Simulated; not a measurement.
**Energy landscape near a CaZn₃ structure**

These are results of an electronic-structure code, DFT PBE, scalar-relativistic, plane waves, PAW, not measurements.

Settings: cutoff 420 eV, Γ-centred mesh 10×10×10 on the computed 4-atom cell, Gaussian smearing of 0.10 eV; no spin polarisation.

Reference cell:

```
Ca Zn
1.0
     4.33484    0.00000    0.00000
     0.00000    4.33484    0.00000
     0.00000    0.00000    4.33484
Ca Zn
1 3
Cartesian
  0.0000 0.0000 0.0000
  2.1674 2.1674 0.0000
  2.1674 0.0000 2.1674
  0.0000 2.1674 2.1674
```

Each variant moves atoms of this cell by the vectors given, if any (Å), and then applies a symmetric strain (tensor components, Cartesian axes). The reference cell isn't relaxed at this level. Energies are per atom at zero smearing, counted from the lowest variant. Pressure is positive in compression.

1. strain (xx yy zz yz xz xy, %) -2.19 -2.19 -2.19 0.00 0.00 0.00
2. strain (xx yy zz yz xz xy, %) 0.19 0.19 0.19 0.00 0.00 0.00
3. strain (xx yy zz yz xz xy, %) 2.68 2.68 2.68 0.00 0.00 0.00
4. strain (xx yy zz yz xz xy, %) -2.77 -2.77 -2.77 0.00 0.00 0.00

```json
{"variant": "1", "ΔE (meV/atom)": "11.9", "P (GPa)": "3.15", "space group": "Pm-3m"}
{"variant": "2", "ΔE (meV/atom)": "0.0", "P (GPa)": "-0.25", "space group": "Pm-3m"}
{"variant": "3", "ΔE (meV/atom)": "15.5", "P (GPa)": "-2.72", "space group": "Pm-3m"}
{"variant": "4", "ΔE (meV/atom)": "19.5", "P (GPa)": "4.17", "space group": "Pm-3m"}
```

Time and hardware: 4 timed runs behind this (PBE single point; inputs of 4 atoms) needed 5.5 to 7.1 s of wall time each, on one thread (processor not recorded). The program was a development build.
